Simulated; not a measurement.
# Si$_{3}$NiP$_{4}$, a database entry at a rescaled volume

```xyz
8
Lattice="0.0000 5.2378 0.0000 5.2378 0.0000 0.0000 2.6189 2.6189 -5.2532" Properties=species:S:1:pos:R:3 pbc="T T T"
Ni    0.0000    0.0000    0.0000
Si    2.6189    2.6189    0.0000
P     1.2717    3.9661   -1.2461
P     6.5850    6.5850   -4.0072
P     3.9661    1.2717   -1.2461
P     3.8907    3.8907   -4.0072
Si    5.2378    2.6189   -2.6266
Si    2.6189    5.2378   -2.6266
```

Level: PBEsol, no spin polarisation; 420 eV; 6×6×6 Γ-centred mesh; gaussian occupations (width 0.0731 eV); the program, fixed geometry.

Q: How is the charge shared?

A: Bader charges in e: Si +1.51 to +1.73, Ni +0.00, P -1.19. In the mean Si gives up most and P takes most.

Q: What is the character of the valence top and the conduction bottom?

A: Within 0.7 eV of the edges, the states project mainly on Ni d (42 %) and P p (37 %) below the gap and on Si p (33 %), P p (19 %) and P s (13 %) above it.

Q: What does the stress say?

A: The pressure is -4.6 GPa (compression positive), so with the atoms held at these fractions the cell would first shrink.

Q: Is there a gap, and of what kind?

A: The gap is 0.31 eV, indirect (the least direct gap found is 0.48 eV).

Q: What is the formation energy?

A: -0.28 eV an atom against the elements' usual phases (free molecules for gases, crystals otherwise, with no correction for O₂ or N₂), so it is bound against them; other compounds may still compete. Relaxing would lower it.

Origin: a database entry at a rescaled volume. Caveats: no spin polarisation, so a magnetic state may lie lower.

The run behind this (8 atoms in its input) took 2.4 min of wall time on one thread (processor not recorded). The program was a development build.
